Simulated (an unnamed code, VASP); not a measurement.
# MgSb in VASP and in the unnamed code

The input INCAR:

```
ALGO = Normal ; EDIFF = 1E-7
ENCUT = 520 ; GGA = PE
ISIF = 2 ; ISMEAR = -1
LASPH = True ; LCHARG = False
LREAL = False ; LWAVE = False
NBANDS = 10 ; NELM = 80
PREC = Accurate ; SIGMA = 0.05
```

Contents of KPOINTS:

```
k-points
0
Gamma
  8 8 6
```

POSCAR

```
MgSb
1.0
    3.6715624802      0.0000000000      0.0000000000
   -1.8357812401      3.1796663795      0.0000000000
    0.0000000000      0.0000000000      4.3089366798
Sb Mg
1 1
Direct
    0.6666666667      0.3333333333      0.5000000000
    0.0000000000      0.0000000000      0.0000000000
```

Contents of input.yaml:

```yaml
crystal:
  lattice:
    - [3.6715624802, 0.0, 0.0]
    - [-1.8357812401, 3.1796663795, 0.0]
    - [0.0, 0.0, 4.3089366798]
  atoms:
    - { symbol: Sb, position: [0.6666666667, 0.3333333333, 0.5] }
    - { symbol: Mg, position: [0.0, 0.0, 0.0] }
hamiltonian:
  xc: pbe
  pseudopotentials: { kind: paw }
kpoints:
  mp_grid: { grid: [8, 8, 6] }
scf:
  occupations: { method: fermi_dirac, width: 0.05 }
output:
  forces: true
  stress: true
  eigenvalues: true
  write_density: true
  write_potential: true
  elf: true
  volumetric_format: npy
```

Change from the starting cell: volume scaled by 0.98.

Alike in both runs: task single point; functional PBE; k mesh 8 × 8 × 6; occupations fermi-dirac, width 0.05 eV; no spin polarisation.

```csv
,VASP,unnamed code
version,VASP 6.6.1,unnamed code
potentials or method,"VASP PAW PBE potentials, release 64 (Sb, Mg)",unnamed-code PAW
plane-wave cutoff (eV),520,420
valence electrons in the cell,7,25
```

VASP gave:

| Quantity | Value |
| --- | --- |
| gap on the k mesh at the Fermi level (eV) | none |
| pressure (GPa) | 0.7 |
| largest component of the traceless stress (GPa) | 0.12 |

Which values does the unnamed code return?

gap on the k mesh at the Fermi level (eV): none; pressure (GPa): 0.8; largest component of the traceless stress (GPa): 0.11.

A gap of «none» marks a metal or a gap that the smearing closes. The two sets of potentials don't hold the same shells in valence.

Spin-orbit coupling is left out, which matters for the levels of Sb.

Time and hardware:

|  | VASP | unnamed code |
| --- | --- | --- |
| wall time | not given | 2.2 s |
| run on | 1 core | 2 threads |
| processor | AMD EPYC 9R45 (Zen 5) | Arm Neoverse V1 |
| launch command | `mpirun -np 1 vasp_std > vasp.out` | `dft run input.yaml --threads 2 --pin off --max-ram 5120MiB --backend cpu --events-out ev --progress --plain --runs-dir out` |

Each time is that of a single run on a shared host, so it is rough. A run may also have computed things that aren't shown. The unnamed code was a development build.
